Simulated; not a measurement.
# TePt: what symmetry allows forces and stress to be

```
Te Pt
1.0
     1.98460    1.14581    6.27156
    -1.98460    1.14581    6.27156
     0.00000   -2.29162    6.27156
Te Pt
2 2
Cartesian
  0.0000 0.0000 10.9296
  0.0000 0.0000 7.8851
  0.0000 0.0000 16.4609
  0.0000 0.0000 2.3538
```

Theory: DFT PBE, scalar-relativistic, plane waves, PAW.

Plane waves to 420 eV, a k mesh through Γ of 12×12×12 on the computed 4-atom cell and Gaussian smearing (0.10 eV); no spin polarisation.

This distorted cell has space group R-3m, with 12 operations.

**Question.** Without a calculation: in which directions can each atom feel a force?

**Answer.** A force must be left unchanged by every operation that keeps its atom in place, so it lies in the space that those operations leave fixed. Atoms that the group maps onto each other feel forces of one size.
```
atom site symmetry operations at the site equivalent to atom allowed force (Cartesian)
 Te1             3m                       6                   1   along (0.00, 0.00, 1.00)
 Te2             3m                       6                   1   along (0.00, 0.00, 1.00)
 Pt3             3m                       6                   3   along (0.00, 0.00, 1.00)
 Pt4             3m                       6                   3   along (0.00, 0.00, 1.00)
```

That leaves 2 independent force components of 12. A relaxation in this cell that keeps the symmetry moves the atoms in these directions alone.

**Question.** And the stress tensor?

**Answer.** It must be invariant under the point group, which leaves 2 independent components: yz, xz, xy vanish; xx = yy.

**Question.** Do the computed values obey this?

**Answer.** Yes. Forces (eV/Å):
```
Te1  0.000  0.000  5.628
Te2  0.000  0.000 -5.628
Pt3  0.000  0.000 -2.983
Pt4  0.000  0.000  2.983
```

Stress (GPa, compression positive, xx yy zz yz xz xy): 41.01 41.01 23.56 0.00 0.00 0.00. The program imposes the same operations on density, forces and stress, so this confirms the analysis and is no independent test of the calculation.

Spin–orbit coupling is left out, which can shift energies with elements as heavy as these. The cell holds layers, and where no dispersion correction was added their binding is poorly described.

The PBE single point behind this (4 atoms in its input) needed 49 s (wall time) on one thread (processor not recorded). Launch command: `dft run input.yaml --threads 1 --pin off --max-ram 1331MiB --backend cpu --events-out ev --progress --plain --runs-dir out`. The program was a development build.
